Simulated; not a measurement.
## C: one input, then a changed one

The cell is COD entry 1200018, as deposited and not checked against the literature; nothing was relaxed. It is an old determination, and later ones may differ.

First run: DFT, PBEsol, PAW with the program's default frozen-core files, scalar-relativistic.

Command: `dft run input.yaml --threads 1 --pin off --max-ram 2048MiB --backend cpu --events-out ev --progress --plain --runs-dir out` The run took about 3.6 s on 1 thread of a shared machine.

```yaml
crystal:
  lattice:
    - [1.2280263465, 0.7090013417, 3.3470108394]
    - [-1.2280263465, 0.7090013417, 3.3470108394]
    - [0.0, -1.4180026834, 3.3470108394]
  atoms:
    - { symbol: C, position: [0.164, 0.164, 0.164] }
    - { symbol: C, position: [0.836, 0.836, 0.836] }
kpoints:
  mp_grid: { grid: [17, 17, 17] }
  band_path:
    path:
      - [0.0, 0.0, 0.0]
      - [0.5, 0.5, 0.5]
      - [0.8034183602, 0.1965816398, 0.5]
      - [0.5, -0.1965816398, 0.1965816398]
      - [0.5, 0.0, 0.0]
      - [0.0, 0.0, 0.0]
      - [0.3482908199, -0.3482908199, 0.0]
      - [0.6517091801, 0.0, 0.3482908199]
      - [0.5, 0.0, 0.5]
    npoints: 5
scf:
  occupations: { method: fermi_dirac, width: 0.03 }
hamiltonian:
  xc: pbesol
  pseudopotentials: { kind: paw }
output:
  forces: true
  stress: true
  eigenvalues: true
  efg: { contact_densities: true }
  write_density: true
  write_potential: true
  elf: true
  volumetric_format: npy
```

Result: converged; pressure 1.16 GPa; largest force 0.874 eV/Å; gap on the k mesh 0.38 eV (the mesh can miss the band edges); 6 SCF iterations.

The input is then changed:

```diff
@@ -8,5 +8,5 @@
     - { symbol: C, position: [0.836, 0.836, 0.836] }
 kpoints:
-  mp_grid: { grid: [17, 17, 17] }
+  mp_grid: { grid: [11, 11, 11] }
   band_path:
     path:
@@ -23,4 +23,6 @@
 scf:
   occupations: { method: fermi_dirac, width: 0.03 }
+  eigensolver: { kind: davidson }
+  mixing: { preconditioner: resta }
 hamiltonian:
   xc: pbesol
@@ -31,7 +33,3 @@
   eigenvalues: true
   efg: { contact_densities: true }
-  write_density: true
-  write_potential: true
-  elf: true
-  volumetric_format: npy
```

Q: Predict the outcome of the changed run.

A: It converged; energy at zero smearing -0.3 meV/atom from the first run; pressure 1.15 GPa; largest force 0.876 eV/Å; gap on the k mesh 0.95 eV (the mesh can miss the band edges); 6 SCF iterations.
